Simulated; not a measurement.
VSe2:

```
Se V
1.0
     3.35500    0.00000    0.00000
    -1.67750    2.90552    0.00000
     0.00000    0.00000    6.13400
Se V
2 1
Direct
  0.66667 0.33333 0.75000
  0.33333 0.66667 0.25000
  0.00000 0.00000 0.00000
```

* Program: an electronic-structure code
* Task: single point
* Functional: PBE
* Potentials or basis: built-in PAW
* Cutoff: 420 eV (not typed: the program's choice for these potentials)
* k mesh: 9 × 9 × 5
* Occupations: fermi-dirac, width 0.05 eV
* Spin: collinear spin, ferromagnetic start
* Starting moments: [0.0, 0.0, 2.0] μB

On this cell: pressure 2.9 GPa; largest force 0.359 eV/Å; net moment 0.68 μB per cell; site moments Se -0.04; V +0.66 μB; band gap on the k mesh none (metal or under the smearing width).

The same run follows on a disturbed copy (atoms moved at random, drawn with an rms of 0.05 Å):

```
Se V
1.0
     3.35500    0.00000    0.00000
    -1.67750    2.90552    0.00000
     0.00000    0.00000    6.13400
Se V
2 1
Cartesian
  1.7175 0.9077 4.6355
  0.0175 1.9247 1.5215
  0.0390 0.0091 -0.0536
```

Question: What changes?

Answer: The energy (extrapolated to zero smearing) moves by +24.5 meV/atom; pressure 4.7 GPa; largest force 1.339 eV/Å; net moment 0.70 μB per cell; site moments Se -0.02, -0.04; V +0.65 μB; band gap on the k mesh none (metal or under the smearing width).

Forces in eV/Å, atoms in the order of the input:
```
Se  -0.046  0.368 -1.287
Se   0.087 -0.039  0.165
V   -0.040 -0.329  1.122
```

Stress tensor (GPa, compression positive):
```
 4.21 -0.12  0.51
-0.12  2.86 -1.52
 0.51 -1.52  7.16
```

Caveats: this functional lacks dispersion, which binds the layers, so the pressure and a relaxed spacing across them are unreliable (some runs).

Of two timed runs behind this (PBE single point; inputs of 3 atoms), the shorter needed 10 s of wall time and the longer 80 s, on one thread of Intel Xeon at 2.3 GHz. Launch command: `dft run input.yaml --threads 1 --pin off --max-ram 3584MiB --backend cpu --events-out ev --progress --plain --runs-dir out`. The hosts were shared with other jobs. The program was a development build.
